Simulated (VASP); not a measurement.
**CsI: single point with PBEsol**

CsI:

```
Cs I
1.0
     0.00000    3.90508    3.90508
     3.90508    0.00000    3.90508
     3.90508    3.90508    0.00000
Cs I
1 1
Direct
  0.00000 0.00000 0.00000
  0.50000 0.50000 0.50000
```

The cell comes from a database or a generator and needn't be the stable form of this composition.

```yaml
Program: VASP 6.6.1
Task: single point
Functional: PBEsol
Potentials_or_basis: VASP PAW PBE potentials, release 64 (Cs_sv, I)
Cutoff: 900 eV
k_mesh: 9 × 9 × 9
Occupations: gaussian, width 0.02 eV
Spin: no spin polarisation
Further_INCAR_settings: ADDGRID = False; ALGO = Normal; EDIFF = 1e-08
```

```
Pressure               : -0.5 GPa
Band gap on the k mesh : 3.78 eV, direct
```

Levels at points of the mesh, in eV from the valence-band top:
```tsv
k point	band 5	band 6	band 7	band 8	band 9	band 10	band 11	band 12
(0.00, 0.00, 0.00)	-6.72	0.00	0.00	0.00	3.78	5.61	5.61	5.61
```

Run time: 66 s on 1 thread of Intel(R) Xeon(R) 6975P-C (Granite Rapids), with other jobs on the host, peak memory 0.43 GiB.

Caveat: the PAW data sets were made with another functional, which shifts forces and pressure a little; spin-orbit coupling is left out, which moves the levels of the heavy elements; an odd mesh through Γ misses points on the zone boundary, where band edges often lie. A hybrid or GW would open this gap; PBEsol tends to underestimate it.
